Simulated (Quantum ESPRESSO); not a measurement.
# HoAu2 (I4/mmm) in Quantum ESPRESSO: reference runs

Aim: a first look at HoAu2 with PBEsol, on the cell as given.

All numbers are computed with Quantum ESPRESSO 7.5; they aren't measurements. Logs are shortened: lines on timing, memory, paths and dates and some standing lists are left out, and cuts for length are marked.

### 1 The structure

It takes space group I4/mmm (No. 139, tetragonal). Conventional cell: a = 3.677 Å, b = 3.677 Å, c = 8.940 Å, α = 90.00°, β = 90.00°, γ = 90.00°. Au (site symmetry 4mm) has 5 Ho at 2.98 to 3.00 Å and 5 Au at 2.99 Å as nearest neighbours. Ho (site symmetry 4/mmm) is surrounded by 10 Au at 2.98 to 3.00 Å.

### 2 Single point, PBEsol, collinear spin, ferromagnetic start

pw.in reads:

```
&CONTROL
  calculation = 'scf'
  prefix = 'pwscf'
  outdir = './tmp'
  pseudo_dir = './pseudo'
  tprnfor = .true.
  tstress = .true.
  disk_io = 'low'
/
&SYSTEM
  ibrav = 0
  celldm(1) = 8
  nat = 3
  ntyp = 2
  ecutwfc = 60
  ecutrho = 440
  nbnd = 43
  input_dft = 'pbesol'
  occupations = 'smearing'
  smearing = 'fd'
  degauss = 0.00367493
  nspin = 2
  starting_magnetization(1) = 0
  starting_magnetization(2) = 0.1905
/
&ELECTRONS
  conv_thr = 6d-10
  electron_maxstep = 120
  mixing_beta = 0.3
/
ATOMIC_SPECIES
Au   196.9666 Au_ONCV_PBE-1.0.oncvpsp.upf
Ho   164.9303 Ho.paw.z_21.atompaw.wentzcovitch.v1.2.upf
CELL_PARAMETERS alat
 -0.4342826850156   0.4342826850156   1.0558844721346
  0.4342826850156  -0.4342826850156   1.0558844721346
  0.4342826850156   0.4342826850156  -1.0558844721346
ATOMIC_POSITIONS crystal
Au     0.6670000000    0.6670000000    0.0000000000
Au     0.3330000000    0.3330000000    0.0000000000
Ho     0.0000000000    0.0000000000    0.0000000000
K_POINTS automatic
10 10 10 0 0 0
```

pp_density.in reads:

```
&INPUTPP
  prefix = 'pwscf'
  outdir = './tmp'
  filplot = 'density.dat'
  plot_num = 0
/
&PLOT
  nfile = 1
  filepp(1) = 'density.dat'
  iflag = 3
  output_format = 6
  fileout = 'density.cube'
/
```

pp_potential.in reads:

```
&INPUTPP
  prefix = 'pwscf'
  outdir = './tmp'
  filplot = 'potential.dat'
  plot_num = 11
/
&PLOT
  nfile = 1
  filepp(1) = 'potential.dat'
  iflag = 3
  output_format = 6
  fileout = 'potential.cube'
/
```

pp_spin.in reads:

```
&INPUTPP
  prefix = 'pwscf'
  outdir = './tmp'
  filplot = 'spin.dat'
  plot_num = 6
/
&PLOT
  nfile = 1
  filepp(1) = 'spin.dat'
  iflag = 3
  output_format = 6
  fileout = 'spin.cube'
/
```

Potentials or basis: SSSP 1.3 efficiency PBE.

Run with:

```bash
$ OMP_NUM_THREADS=1 mpirun -n 2 pw.x -nk 2 -in pw.in > pw.out
$ OMP_NUM_THREADS=1 mpirun -n 1 pp.x -in pp_density.in > pp_density.out
$ OMP_NUM_THREADS=1 mpirun -n 1 pp.x -in pp_potential.in > pp_potential.out
$ OMP_NUM_THREADS=1 mpirun -n 1 pp.x -in pp_spin.in > pp_spin.out
```

pw.out:

```text
This program is part of the open-source Quantum ESPRESSO suite
     for quantum simulation of materials; please cite
         "P. Giannozzi et al., J. Phys.:Condens. Matter 21 395502 (2009);
         "P. Giannozzi et al., J. Phys.:Condens. Matter 29 465901 (2017);
         "P. Giannozzi et al., J. Chem. Phys. 152 154105 (2020);
     in publications or presentations arising from this work. More details at

     file Ho.paw.z_21.atompaw.wentzcovitch.v1.2.upf: wavefunction(s)  6S 0P 5D 0D 4F 0F renormalized

     IMPORTANT: XC functional enforced from input :
     Exchange-correlation= PBESOL
                           (   1   4  10   8   0   0   0)
     Any further DFT definition will be discarded
     Please, verify this is what you really want

     Message from routine setup:
     using ibrav=0 with symmetry is DISCOURAGED, use correct ibrav instead

     K-points division:     npool     =       2
     Subspace diagonalization in iterative solution of the eigenvalue problem:
     a serial algorithm will be used

     G-vector sticks info
     --------------------
     sticks:   dense  smooth     PW     G-vecs:    dense   smooth      PW
     Sum        2905    1577    551                63597    25561    5097

     Using Slab Decomposition

     bravais-lattice index     =            0
     lattice parameter (alat)  =       8.0000  a.u.
     unit-cell volume          =     407.8415 (a.u.)^3
     number of atoms/cell      =            3
     number of atomic types    =            2
     number of electrons       =        59.00
     number of Kohn-Sham states=           43
     kinetic-energy cutoff     =      60.0000  Ry
     charge density cutoff     =     440.0000  Ry
     scf convergence threshold =      6.0E-10
     mixing beta               =       0.3000
     number of iterations used =            8  plain     mixing
     Exchange-correlation= PBESOL
                           (   1   4  10   8   0   0   0)

     celldm(1)=   8.000000  celldm(2)=   0.000000  celldm(3)=   0.000000
     celldm(4)=   0.000000  celldm(5)=   0.000000  celldm(6)=   0.000000

     crystal axes: (cart. coord. in units of alat)
               a(1) = (  -0.434283   0.434283   1.055884 )
               a(2) = (   0.434283  -0.434283   1.055884 )
               a(3) = (   0.434283   0.434283  -1.055884 )

     reciprocal axes: (cart. coord. in units 2 pi/alat)
               b(1) = ( -0.000000  1.151324  0.473537 )
               b(2) = (  1.151324 -0.000000  0.473537 )
               b(3) = (  1.151324  1.151324  0.000000 )

     PseudoPot. # 1 for Au read from file:
     Au_ONCV_PBE-1.0.oncvpsp.upf
     Pseudo is Norm-conserving, Zval = 19.0
     Generated using ONCVPSP code by D. R. Hamann
     Using radial grid of 1278 points,  8 beta functions with:
                l(1) =   0
                l(2) =   0
                l(3) =   1
                l(4) =   1
                l(5) =   2
                l(6) =   2
                l(7) =   3
                l(8) =   3

     PseudoPot. # 2 for Ho read from file:
     Ho.paw.z_21.atompaw.wentzcovitch.v1.2.upf
     Pseudo is Projector augmented-wave + core cor, Zval = 21.0
     Generated using ATOMPAW code
     Shape of augmentation charge: BESSEL
     Using radial grid of 1114 points,  8 beta functions with:
                l(1) =   0
                l(2) =   0
                l(3) =   1
                l(4) =   1
                l(5) =   2
                l(6) =   2
                l(7) =   3
                l(8) =   3
     Q(r) pseudized with 0 coefficients

     atomic species   valence    mass     pseudopotential
     Au               19.00   196.96660     Au( 1.00)
     Ho               21.00   164.93030     Ho( 1.00)

     Starting magnetic structure
     atomic species   magnetization
     Au              0.000
     Ho              0.191

     16 Sym. Ops., with inversion, found

   Cartesian axes

     site n.     atom                  positions (alat units)
         1        Au     tau(   1) = (   0.0000000   0.0000000   1.4085499  )
         2        Au     tau(   2) = (   0.0000000   0.0000000   0.7032191  )
         3        Ho     tau(   3) = (   0.0000000   0.0000000   0.0000000  )

     number of k points=   102  Fermi-Dirac smearing, width (Ry)=  0.0037

     Number of k-points >= 100: set verbosity='high' to print them.

     Dense  grid:    63597 G-vectors     FFT dimensions: (  72,  72,  72)

     Smooth grid:    25561 G-vectors     FFT dimensions: (  50,  50,  50)

     Generating pointlists ...
     new r_m :   0.2901 (alat units)  2.3206 (a.u.) for type    1
     new r_m :   0.2901 (alat units)  2.3206 (a.u.) for type    2

     Initial potential from superposition of free atoms

     starting charge      58.9955, renormalised to      59.0000
     Starting wfcs are   52 randomized atomic wfcs
     Checking if some PAW data can be deallocated...

     Self-consistent Calculation

     iteration #  1     ecut=    60.00 Ry     beta= 0.30
     Davidson diagonalization with overlap
     ethr =  1.00E-02,  avg # of iterations =  6.5

     total energy              =   -1368.44801694 Ry
     estimated scf accuracy    <       3.18852285 Ry

     total magnetization       =     1.77 Bohr mag/cell
     absolute magnetization    =     1.77 Bohr mag/cell

     iteration #  2     ecut=    60.00 Ry     beta= 0.30
     Davidson diagonalization with overlap
     ethr =  5.40E-03,  avg # of iterations =  2.1

     total energy              =   -1367.14770028 Ry
     estimated scf accuracy    <      68.16332142 Ry

     total magnetization       =     0.37 Bohr mag/cell
     absolute magnetization    =     0.42 Bohr mag/cell

     iteration #  3     ecut=    60.00 Ry     beta= 0.30
     Davidson diagonalization with overlap
     ethr =  5.40E-03,  avg # of iterations =  2.7

     total energy              =   -1370.50891178 Ry
     estimated scf accuracy    <       0.42607675 Ry

     total magnetization       =     4.20 Bohr mag/cell
     absolute magnetization    =     4.26 Bohr mag/cell
[... 195 lines left out ...]
     total energy              =   -1370.58483065 Ry
     estimated scf accuracy    <          9.6E-10 Ry

     total magnetization       =     3.70 Bohr mag/cell
     absolute magnetization    =     3.74 Bohr mag/cell

     iteration # 24     ecut=    60.00 Ry     beta= 0.30
     Davidson diagonalization with overlap
     ethr =  1.62E-12,  avg # of iterations =  2.0

     total energy              =   -1370.58483065 Ry
     estimated scf accuracy    <          7.6E-10 Ry

     total magnetization       =     3.70 Bohr mag/cell
     absolute magnetization    =     3.74 Bohr mag/cell

     iteration # 25     ecut=    60.00 Ry     beta= 0.30
     Davidson diagonalization with overlap
     ethr =  1.28E-12,  avg # of iterations =  1.4

     Magnetic moment per site  (integrated on atomic sphere of radius R)
     atom   1 (R=0.290)  charge= 17.6238  magn= -0.0043
     atom   2 (R=0.290)  charge= 17.6238  magn= -0.0043
     atom   3 (R=0.290)  charge= 18.7971  magn=  3.6869

     End of self-consistent calculation

     Number of k-points >= 100: set verbosity='high' to print the bands.

     the Fermi energy is    18.2302 ev

!    total energy              =   -1370.58483065 Ry
     estimated scf accuracy    <          4.1E-11 Ry
     smearing contrib. (-TS)   =      -0.00279287 Ry
     internal energy E=F+TS    =   -1370.58203777 Ry

     The total energy is F=E-TS. E is the sum of the following terms:
     one-electron contribution =    -369.47224830 Ry
     hartree contribution      =     207.98872219 Ry
     xc contribution           =     -80.57823527 Ry
     ewald contribution        =    -651.35628064 Ry
     one-center paw contrib.   =    -477.16399576 Ry

     total magnetization       =     3.70 Bohr mag/cell
     absolute magnetization    =     3.74 Bohr mag/cell

     convergence has been achieved in  25 iterations

     Forces acting on atoms (cartesian axes, Ry/au):

     atom    1 type  1   force =     0.00000000    0.00000000   -0.00122366
     atom    2 type  1   force =     0.00000000    0.00000000    0.00122366
     atom    3 type  2   force =     0.00000000    0.00000000    0.00000000

     Total force =     0.001731     Total SCF correction =     0.000010

     Computing stress (Cartesian axis) and pressure

          total   stress  (Ry/bohr**3)                   (kbar)     P=        0.97
  -0.00000749  -0.00000000  -0.00000000           -1.10       -0.00       -0.00
  -0.00000000  -0.00000749  -0.00000000           -0.00       -1.10       -0.00
   0.00000000  -0.00000000   0.00003470            0.00       -0.00        5.11

=------------------------------------------------------------------------------=
   JOB DONE.
=------------------------------------------------------------------------------=
```

pp_density.out:

```text
This program is part of the open-source Quantum ESPRESSO suite
     for quantum simulation of materials; please cite
         "P. Giannozzi et al., J. Phys.:Condens. Matter 21 395502 (2009);
         "P. Giannozzi et al., J. Phys.:Condens. Matter 29 465901 (2017);
         "P. Giannozzi et al., J. Chem. Phys. 152 154105 (2020);
     in publications or presentations arising from this work. More details at

     file Ho.paw.z_21.atompaw.wentzcovitch.v1.2.upf: wavefunction(s)  6S 0P 5D 0D 4F 0F renormalized

     IMPORTANT: XC functional enforced from input :
     Exchange-correlation= PBESOL
                           (   1   4  10   8   0   0   0)
     Any further DFT definition will be discarded
     Please, verify this is what you really want

     G-vector sticks info
     --------------------
     sticks:   dense  smooth     PW     G-vecs:    dense   smooth      PW
     Sum        2905    1577    551                63597    25561    5097

     Using Slab Decomposition

     Calling punch_plot, plot_num =   0
     Writing data to file  density.dat
     Reading data from file  density.dat

     Writing data to be plotted to file density.cube
     Plot Type: 3D                     Output format: Gaussian cube

=------------------------------------------------------------------------------=
   JOB DONE.
=------------------------------------------------------------------------------=
```

pp_potential.out:

```text
This program is part of the open-source Quantum ESPRESSO suite
     for quantum simulation of materials; please cite
         "P. Giannozzi et al., J. Phys.:Condens. Matter 21 395502 (2009);
         "P. Giannozzi et al., J. Phys.:Condens. Matter 29 465901 (2017);
         "P. Giannozzi et al., J. Chem. Phys. 152 154105 (2020);
     in publications or presentations arising from this work. More details at

     file Ho.paw.z_21.atompaw.wentzcovitch.v1.2.upf: wavefunction(s)  6S 0P 5D 0D 4F 0F renormalized

     IMPORTANT: XC functional enforced from input :
     Exchange-correlation= PBESOL
                           (   1   4  10   8   0   0   0)
     Any further DFT definition will be discarded
     Please, verify this is what you really want

     G-vector sticks info
     --------------------
     sticks:   dense  smooth     PW     G-vecs:    dense   smooth      PW
     Sum        2905    1577    551                63597    25561    5097

     Using Slab Decomposition

     Calling punch_plot, plot_num =  11
     Writing data to file  potential.dat
     Reading data from file  potential.dat

     Writing data to be plotted to file potential.cube
     Plot Type: 3D                     Output format: Gaussian cube

=------------------------------------------------------------------------------=
   JOB DONE.
=------------------------------------------------------------------------------=
```

Wall time 31 min (2 MPI ranks of AMD EPYC, shared host); peak memory 1.2 GiB.

What came out:

```yaml
Free_energy: -18647.7566 eV
Pressure: 0.1 GPa
Largest_force: 0.031 eV/Å
Band_gap_on_the_k_mesh: none (metal or under the smearing width)
Net_moment: 3.70 μB per cell
Absolute_moment: 3.74 μB per cell
Site_moments: Au -0.00; Ho +3.69 μB
Valence_electrons_inside_the_program's_atomic_spheres: Au 17.62; Ho 18.80
```

Forces on the atoms (eV/Å):
```
Au   0.000  0.000 -0.031
Au   0.000  0.000  0.031
Ho   0.000  0.000  0.000
```

Stress tensor (GPa, compression positive):
```
-0.11  0.00  0.00
 0.00 -0.11  0.00
 0.00  0.00  0.51
```

Levels at points of the mesh, in eV from the Fermi level:
Spin up:
```csv
k point,band 27,band 28,band 29,band 30,band 31,band 32,band 33,band 34,band 35,band 36
"(0.00, 0.00, 0.00)",-3.21,-2.34,-2.34,-2.22,-0.75,1.86,2.15,2.21,2.21,5.33
"(0.00, 0.00, -0.50)",-2.68,-2.48,-2.46,-2.45,-1.10,-0.24,1.19,2.12,2.91,5.08
"(0.00, -0.50, 0.00)",-3.06,-2.50,-2.37,-2.32,-2.13,1.05,1.05,2.93,3.22,5.27
"(-0.50, -0.50, -0.50)",-3.09,-2.57,-2.43,-2.43,-2.36,1.85,4.22,4.46,4.46,4.83
```
Spin down:
```csv
k point,band 25,band 26,band 27,band 28,band 29,band 30,band 31,band 32
"(0.00, 0.00, 0.00)",-0.46,-0.40,-0.40,-0.26,0.26,0.26,0.60,2.09
"(0.00, 0.00, -0.50)",-0.82,-0.52,-0.51,-0.27,0.02,0.28,0.47,0.63
"(0.00, -0.50, 0.00)",-0.55,-0.48,-0.39,0.09,0.17,0.31,0.53,1.21
"(-0.50, -0.50, -0.50)",-0.49,-0.49,-0.49,0.04,0.32,0.32,0.60,2.09
```

Caveat: the potentials were made for another functional, which shifts forces and pressure; the magnetic or orbital state may not be the lowest; without U or exact exchange the f levels are misplaced, which can close gaps and shift moments and volumes. The state reached can hang on the start; a lower one may exist.
